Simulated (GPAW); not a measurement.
Runs of GPAW 26.7.0 on LaBi. The structure is cubic, space group Fm-3m (No. 225). Conventional cell: a = 6.565 Å, b = 6.565 Å, c = 6.565 Å, α = 90.00°, β = 90.00°, γ = 90.00°. Around Bi (site symmetry m-3m) lie 6 La at 3.28 Å. La (site symmetry m-3m) is surrounded by 6 Bi at 3.28 Å. 

| task | level | potentials or basis | spin | U | k mesh | cutoff (eV) | maxiter | band path | band points | spin axis theta (degrees) | spin axis phi (degrees) | other keys | gap on the mesh (eV) | pressure (GPa) | V0 of scaled cells (Å³/atom) | B0 (GPa) |
| --- | --- | --- | --- | --- | --- | --- | --- | --- | --- | --- | --- | --- | --- | --- | --- | --- |
| equation of state | LDA | the program's PAW data sets (release 1.2.1) made for this functional, pw | off | - | 6 × 6 × 6 | 800 | 150 | - | - | - | - | - | - | - | 34.41 | (b) |
| single point | PBE | GPAW PAW data sets (gpaw-data 1.2.1), pw | off | - | 9 × 9 × 9 | 800 | 80 | - | - | - | - | several, not listed | none | 2.3 | - | - |
| band structure | LDA+U | the program's PAW data sets (release 1.2.1) made for this functional, pw | off | La f U = 8 eV | 6 × 6 × 6 | 800 | 150 | GXWKGLUWLK,UX | 60 | - | - | - | - | -1.3 | - | - |
| equation of state | PBE+D4 | GPAW PAW data sets (gpaw-data 1.2.1), pw | off | - | 6 × 6 × 6 | 800 | 150 | - | - | - | - | - | - | - | 35.74 | 52 |
| band structure | TASK | GPAW PAW data sets (gpaw-data 1.2.1), pw | SOC, no magnetisation | - | 6 × 6 × 6 | 800 | 150 | GXWKGLUWLK,UX | 60 | 54.7 | 45 | - | - | (a) | - | - |
| single point | PBE | GPAW PAW data sets (gpaw-data 1.2.1), pw | off | - | 6 × 6 × 6 | 700 | 100 | - | - | - | - | several, not listed | none | 2.3 | - | - |
| band structure | LDA+U | the program's PAW data sets (release 1.2.1) made for this functional, pw | off | La f U = 8 eV | 6 × 6 × 6 | 800 | 150 | GXWKGLUWLK,UX | 80 | - | - | - | - | -1.3 | - | - |

Alike in all rows: cell as given; smearing fermi-dirac 0.05 eV.

Estimate the missing entries.

(a) 8.1; (b) 56.

Caveats: one-centre terms of the f shell are cut off; spin-orbit coupling is left out, which moves the levels of the heavy elements (some runs); U without spin polarisation on a metal has little footing (some runs); the U is typed as a test and isn't derived for this compound (some runs); spin-orbit coupling was added after a scalar SCF, so levels and gaps hold it while energy, forces, pressure and moments don't (some runs); this program's spin-orbit splittings come out too wide for heavy elements (some runs); the PAW data sets were made with another functional, which shifts forces and pressure a little (some runs).

A k mesh can miss the band edges, and rows without SOC leave out spin-orbit coupling on Bi, La.

A gap of «none» marks a metal or a gap under the smearing width.

Wall time of the runs with 2 atoms in the input: PBE single point (2 runs), 27 to 43 s each; LDA+U band structure (2 runs), 90 s to 2.1 min each; LDA equation of state, 2.4 min; PBE+D4 equation of state, 3.2 min; TASK band structure, 5.2 min. They ran on one thread of AMD EPYC 7R43 (Zen 3). The times give a sense of scale, and aren't a controlled comparison. The hosts were shared, so the times are rough.
